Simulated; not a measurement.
# LuAs (Fm-3m): a series of runs

The runs below take LuAs through single point, relaxation of cell and atoms, with PBE, revPBE+D3(BJ), revPBE+D4.

Program: an electronic-structure code. These are calculated values, not measurements. Logs are shortened: lines on timing, memory, paths and dates and some standing lists are left out, and cuts for length are marked.

### Step 1. Starting point

Symmetry: Fm-3m, No. 225, cubic system. The conventional cell has a = 5.676 Å, b = 5.676 Å, c = 5.676 Å, α = 90.00°, β = 90.00°, γ = 90.00°. Lu (site symmetry m-3m) is surrounded by 6 As at 2.84 Å. Around As (site symmetry m-3m) lie 6 Lu at 2.84 Å.

The cell is a database's computed one.

### Step 2. Single point, PBE

Contents of input.yaml:

```yaml
crystal:
  lattice:
    - [0.0, 2.838190747, 2.838190747]
    - [2.838190747, 0.0, 2.838190747]
    - [2.838190747, 2.838190747, 0.0]
  atoms:
    - { symbol: Lu, position: [0.5, 0.5, 0.5] }
    - { symbol: As, position: [0.0, 0.0, 0.0] }
kpoints:
  mp_grid: { grid: [8, 8, 8] }
scf:
  occupations: { method: gaussian, width: 0.018 }
hamiltonian:
  xc: pbe
  pseudopotentials: { kind: all_electron, lapw: { basis_error: 0.001 } }
output:
  forces: true
  stress: true
  eigenvalues: true
```

Potentials or basis: all-electron LAPW, scalar-relativistic.

Launch:

```sh
> dft run input.yaml --threads 1 --pin off --max-ram 3072MiB --backend cpu --events-out ev --progress --plain --runs-dir out
```

What it wrote:

```text
Warning: RAYON_NUM_THREADS=1 ignored (pool sized by the plan → 1); use --threads N
LAPW: plane waves up to 8.008 Å⁻¹, error target 1.0e-3 eV per atom; small_component_spin mean_spin; As in spheres of 1.336 Å, 23 of its electrons in bands, Dirac shells []; Lu in spheres of 1.502 Å, 35 of its electrons in bands, Dirac shells [] (how accurate: hamiltonian.pseudopotentials.lapw.basis_error, Limitations)
Engine: dft, x86_64-unknown-linux-gnu
Pseudopotentials: kind: all_electron
Pseudopotential: Lu, LAPW, valence charge 35, lapw/all_electron/scalar/gaussian/Lu, Koelling and Harmon's equation, gaussian nucleus
Pseudopotential: As, LAPW, valence charge 23, lapw/all_electron/scalar/gaussian/As, Koelling and Harmon's equation, gaussian nucleus
Functional definition: PBE
  parameter kappa = 0.804
  parameter beta = 0.06672455060314922
  exchange = pbe_x(kappa = kappa, mu = beta*pi^2/3)
  correlation = pbe_c(beta = beta)
Crystal: 2 atoms, lattice volume = 45.725 Å³
Basis set: ecut = 244.34537453828358 eV, 411 PW (Γ), exchange–correlation at level 2
Bands: 35, of which v1, the nominal top of the filled ones, is band 29 counted from 1 (28 counted from 0)
Symmetry: 48 space group operations
Space group: Fm-3m (ITA 225), of the structure as read, at distance tolerance 3.6e-5 Å
k-points: 29 of 512
Non-local potential: Lu, projectors of the file, none
Non-local potential: As, projectors of the file, none
Initial density: superposition of atomic densities (chi_scale 0.1, normalization cell, long waves kept (reshape's long-wave potential 0.00 eV rms))
Initial wavefunctions: plane waves of lowest kinetic energy (no species holds an atomic orbital)
Functional: x = pbe(κ = 0.804, μ = 0.2195149727645171), c = pbe(β = 0.06672455060314922)
iter 1 solved again at ethr=1.90e-3 eV; its pass at ethr=1.00e-1 eV (dr2=1.10e0 eV) is discarded
SCF iter   1: F=—  HF=-457770.209575 eV  |F-HF|=—  |Δ(HF+E_count)|=         —  Δρ=3.45e-2  dr2=1.10e0  ethr=1.90e-3  ⟨swp⟩=2.0  Hψ=6265  notcnv=0
preconditioner: auto → none  [insulator: Δε(μ)=0.228 eV  Ē_g=13.303 eV  σ=0.018 eV  W_gap=1.00  n_scr=14 (ndim 8)  ℏωp=29.1 eV  f_vac=0.000  D(μ)=0.00/eV (n_scr^D=0)  ε∞_Penn≈5.8]
iter 2 solved again at ethr=2.30e-5 eV; its pass at ethr=1.90e-3 eV (dr2=1.34e-2 eV) is discarded
SCF iter   2: F=—  HF=-457769.930558 eV  |F-HF|=—  |Δ(HF+E_count)|=   2.79e-1  Δρ=7.12e-3  dr2=1.34e-2  ethr=2.30e-5  ⟨swp⟩=2.0  Hψ=5432  notcnv=0
SCF iter   3: F=—  HF=-457769.861091 eV  |F-HF|=—  |Δ(HF+E_count)|=   6.95e-2  Δρ=5.62e-3  dr2=1.93e-2  ethr=2.30e-5  ⟨swp⟩=3.0  Hψ=3463  notcnv=0
SCF iter   4: F=—  HF=-457769.850015 eV  |F-HF|=—  |Δ(HF+E_count)|=         —  Δρ=3.27e-3  dr2=6.66e-3  ethr=2.30e-5  ⟨swp⟩=2.0  Hψ=3144  notcnv=0
the basis was enlarged: its passes take 135.0 KiB over the memory plan, 1 of 1 planned eigensolver slots
SCF iter   5: F=—  HF=-457769.850949 eV  |F-HF|=—  |Δ(HF+E_count)|=   9.33e-4  Δρ=7.53e-4  dr2=2.40e-4  ethr=1.15e-5  ⟨swp⟩=2.0  Hψ=3107  notcnv=0
SCF iter   6: F=—  HF=-457769.850959 eV  |F-HF|=—  |Δ(HF+E_count)|=   1.08e-5  Δρ=1.31e-4  dr2=5.62e-6  ethr=4.14e-7  ⟨swp⟩=2.1  Hψ=3040  notcnv=0
SCF iter   7: F=—  HF=-457769.850965 eV  |F-HF|=—  |Δ(HF+E_count)|=   5.74e-6  Δρ=1.04e-5  dr2=3.04e-8  ethr=9.69e-9  ⟨swp⟩=3.0  Hψ=3118  notcnv=0
SCF iter   8: F=-457769.850965 eV  HF=-457769.850965 eV  |F-HF|=9.31e-10  |Δ(HF+E_count)|=   3.08e-8  Δρ=2.37e-6  dr2=1.70e-9  ethr=5.24e-11  ⟨swp⟩=3.0  Hψ=3136  notcnv=0
SCF 1 converged in 8 iterations: F = -457769.850965 eV  dr2 = 1.70e-9
SCF converged after 8 iterations
Free energy (F): -457769.850965 eV
Harris-Foulkes:  -457769.850965 eV  (|F-HF|=9.31e-10)
Internal energy: -457769.850727 eV  (E = F + TS)
E sigma→0 (E₀):  -457769.850846 eV
Entropy (-TS):   -0.000238 eV (-0.119 meV/atom)
Fermi energy:    14.526615 eV
--- Per-component energies (eV) ---
  E_band       = -2873.876053
  E_kinetic    = 502407.915824
  E_xc         = -10493.325000
  E_electrostatic = -949684.441551  (all electrons and nuclei)
  E_smearing   = -0.000238  (= −TS)
  E_closure    = 0.000000  (closes the sum)
  E_atoms      = -457757.814556  (free atoms, spherical and without spin; not in F)
  Σ components = -457769.850965   (vs F -457769.850965, Δ=0.00e0)
  Basis errors (estimates in eV, not in F): energy 3.5e-4 per atom: plane waves 3.0e-4 (1.7e-4 summed), levels above the bands 0.0e0, relativity 5.5e-8, radial functions 4.8e-5, core shells 1.2e-6; eigenvalues (radial functions only) 1.7e-6; not estimated: angular momenta, meshes, grids; target (lapw.basis_error) 1.0e-3; muffin-tin radii As 1.336 Å, Lu 1.502 Å
--- Forces (eV/Å), atoms counted from 1 ---
  atom   1  Lu    -0.00000000     0.00000000    -0.00000000
  atom   2  As     0.00000000    -0.00000000     0.00000000
  max |Σ_I F_I| component: 3.19e-30 eV/Å
--- Stress (GPa, compression-positive) ---
        0.863212      -0.000000       0.000000
       -0.000000       0.863212      -0.000000
        0.000000      -0.000000       0.863212
  P = ⅓ Tr σ = 0.8632 GPa (8.632 kbar)
--- Band table (eV; the first three rows and the last of 29) ---
  k-point 0: bands = ["-172.1892", "-172.1892", "-172.1892", "-172.1780", "-172.1780", "-169.4970", "-112.8689", "-112.8689", "-112.8689", "-41.4381", "-19.9292", "-19.9292", "-19.9132", "-19.9132", "-19.9132", "-12.0898", "-12.0898", "-12.0898", "3.0431", "9.7393", "9.7393", "9.7393", "9.7751", "9.8203", "9.8203", "9.8203", "15.2527", "15.2527", "15.2527", "16.1563", "16.1563", "16.1563", "17.0486", "17.0486", "18.0086"]
  k-point 1: bands = ["-172.1892", "-172.1892", "-172.1892", "-172.1780", "-172.1780", "-169.4970", "-112.8689", "-112.8689", "-112.8689", "-41.4375", "-19.9295", "-19.9295", "-19.9132", "-19.9131", "-19.9131", "-12.1102", "-12.0909", "-12.0909", "3.2359", "9.7338", "9.7472", "9.7472", "9.7780", "9.8155", "9.8155", "9.8205", "13.7170", "14.4016", "14.4016", "16.4966", "16.4966", "16.5238", "18.1083", "18.1083", "19.2836"]
  k-point 2: bands = ["-172.1892", "-172.1892", "-172.1892", "-172.1780", "-172.1780", "-169.4970", "-112.8689", "-112.8689", "-112.8689", "-41.4363", "-19.9302", "-19.9302", "-19.9131", "-19.9127", "-19.9127", "-12.1587", "-12.0935", "-12.0935", "3.7592", "9.7188", "9.7686", "9.7686", "9.7853", "9.8047", "9.8047", "9.8210", "11.7952", "13.3989", "13.3989", "16.7931", "17.2032", "17.2032", "19.9584", "19.9584", "21.0595"]
  k-point 28: bands = ["-172.1892", "-172.1892", "-172.1892", "-172.1780", "-172.1780", "-169.4970", "-112.8689", "-112.8689", "-112.8689", "-41.4334", "-19.9301", "-19.9286", "-19.9126", "-19.9126", "-19.9113", "-12.1696", "-12.1696", "-12.1355", "4.6247", "9.7592", "9.7822", "9.7822", "9.8010", "9.8010", "9.8068", "9.8215", "11.8481", "11.8481", "11.9153", "17.6758", "17.6758", "17.9820", "19.7317", "19.9988", "23.7149"]
```

It took 6.8 s on 1 thread of Intel Xeon Platinum 8488C (Sapphire Rapids), shared host; peak memory 0.42 GiB.

What came out:

* Free energy: -457769.8510 eV
* Pressure: 0.9 GPa
* Band gap on the k mesh: none (metal or under the smearing width)

Levels at points of the mesh, in eV from the Fermi level:
| k point | band 27 | band 28 | band 29 | band 30 | band 31 | band 32 |
| --- | --- | --- | --- | --- | --- | --- |
| (0.00, 0.00, 0.00) | 0.73 | 0.73 | 0.73 | 1.63 | 1.63 | 1.63 |
| (0.00, 0.00, -0.50) | -4.69 | -2.01 | -2.01 | 3.85 | 4.30 | 4.30 |
| (0.00, -0.50, -0.50) | -3.20 | -0.77 | -0.77 | -0.40 | 2.98 | 3.70 |

### Step 3. Single point, PBE

input.yaml, as its differences from that of step 2:

```diff
@@ -11,3 +11,3 @@
 scf:
-  occupations: { method: gaussian, width: 0.018 }
+  occupations: { method: gaussian, width: 0.022 }
 hamiltonian:
```

Potentials or basis: all-electron LAPW, scalar-relativistic.

Launch:

```sh
> dft run input.yaml --threads 1 --pin off --max-ram 3072MiB --backend cpu --events-out ev --progress --plain --runs-dir out
```

It took 6.8 s on 1 thread of Intel Xeon Platinum 8488C (Sapphire Rapids), shared host; peak memory 0.42 GiB.

Results (log left out):

```
Free energy            : -457769.8510 eV
Pressure               : 0.9 GPa
Band gap on the k mesh : none (metal or under the smearing width)
```

Levels at points of the mesh, in eV from the Fermi level:
| k point | band 27 | band 28 | band 29 | band 30 | band 31 | band 32 |
| --- | --- | --- | --- | --- | --- | --- |
| (0.00, 0.00, 0.00) | 0.73 | 0.73 | 0.73 | 1.63 | 1.63 | 1.63 |
| (0.00, 0.00, -0.50) | -4.69 | -2.01 | -2.01 | 3.85 | 4.30 | 4.30 |
| (0.00, -0.50, -0.50) | -3.20 | -0.77 | -0.77 | -0.40 | 2.98 | 3.70 |

The run has no spin-orbit coupling, so splittings on Lu are missing.

### Step 4. Single point, PBE

input.yaml, as its differences from that of step 3:

```diff
@@ -11,3 +11,3 @@
 scf:
-  occupations: { method: gaussian, width: 0.022 }
+  occupations: { method: gaussian, width: 0.03 }
 hamiltonian:
```

Launch:

```sh
> dft run input.yaml --threads 1 --pin off --max-ram 3072MiB --backend cpu --events-out ev --progress --plain --runs-dir out
```

Wall time 6.8 s (1 thread of Intel Xeon Platinum 8488C (Sapphire Rapids), shared host); peak memory 0.42 GiB.

Results (log left out):

```yaml
Free_energy: -457769.8511 eV
Pressure: 0.9 GPa
Band_gap_on_the_k_mesh: none (metal or under the smearing width)
```

Levels at points of the mesh, in eV from the Fermi level:
```csv
k point,band 25,band 26,band 27,band 28,band 29,band 30,band 31,band 32,band 33,band 34
"(0.00, 0.00, 0.00)",-4.71,-4.71,0.73,0.73,0.73,1.63,1.63,1.63,2.52,2.52
"(0.00, 0.00, -0.50)",-4.72,-4.70,-4.69,-2.01,-2.01,3.85,4.30,4.30,4.33,7.41
"(0.00, -0.50, -0.50)",-4.72,-4.72,-3.20,-0.77,-0.77,-0.40,2.98,3.70,5.19,5.19
```

(Continued in part 2 of 2.)
